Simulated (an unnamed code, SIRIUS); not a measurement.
Fitting the PBEsol energy curve of RuSi

Symmetry: Pm-3m, No. 221, cubic system. Conventional cell: a = 2.916 Å, b = 2.916 Å, c = 2.916 Å, α = 90.00°, β = 90.00°, γ = 90.00°. Ru (site symmetry m-3m) has 8 Si at 2.53 Å as nearest neighbours. Si (site symmetry m-3m) has 8 Ru at 2.53 Å as nearest neighbours.

The cell comes from a database or a generator and needn't be the stable form of this composition.

The cell was scaled at fixed shape and fractions and run with the unnamed code, all-electron LAPW, scalar-relativistic; PBEsol, k mesh 9 × 9 × 9 on the cell of 2 atoms, fermi-dirac occupations of 0.05 eV, no spin polarisation, no spin-orbit coupling. Energies are those that the program minimises, any entropy of the smearing included. For a metal such a mesh isn't converged to the digits shown.

```tsv
V (Å³/atom)	energy over the lowest row (meV/atom)
11.6551	35.68
11.9031	13.70
12.1511	?
12.3990	0.00
12.6470	6.31
12.8950	20.21
13.1430	40.86
```

Fit the third-order Birch-Murnaghan form, give V0, B0 and B′, and predict the energy left open.

With y = (V0/V)^(2/3), E = E0 + (9 V0 B0/16) [(y - 1)³ B′ + (y - 1)² (6 - 4y)]. Least squares through the rows shown give V0 = 12.3343 Å³/atom, E0 = -0.28 meV, B0 = 278.5 GPa (1 eV/Å³ = 160.218 GPa) and B′ = 4.35, with a largest miss of 0.03 meV. At V = 12.1511 the form with these constants gives 2.15 meV; the run gave 2.15 meV an atom. Other set-ups at this level, from all their volumes (Å³/atom, GPa): SIRIUS, PseudoDojo 0.4.1 PBEsol standard (scalar relativistic): V0 12.343, B0 278.3.

The curve describes a stiff compound whose resistance grows on compression: the smallest volume lies closer to the fitted minimum than the largest does, yet costs nearly as much energy. This is the anharmonicity expressed by B′ = 4.35, as short-range repulsion rises steeply while bonding weakens more gradually on expansion. The high bulk modulus probably stems from covalent mixing of Ru 4d with Si 3s and 3p states, with the electron count filling mainly bonding and weakly antibonding levels, on top of the metallic cohesion of a dense packing. The slightly negative E0 only reflects a minimum that falls between sampled volumes. Recovering the omitted energy shows that the curve is smooth and the form adequate for interpolation; it is no test of extrapolation to strong compression. The close match with the pseudopotential result suggests that the treatment of the core matters little here, but both share the functional, so its own error remains untested. Resistance to shear, and hence mechanical stability, can't be inferred from a uniform change of volume.

Wall time of the runs with 2 atoms in the input: PBEsol equation of state in the unnamed code, 1.8 min on one thread of Intel Xeon at 2.5 GHz (Skylake/Cascade Lake). The hosts were shared with other jobs. The unnamed code was a development build.
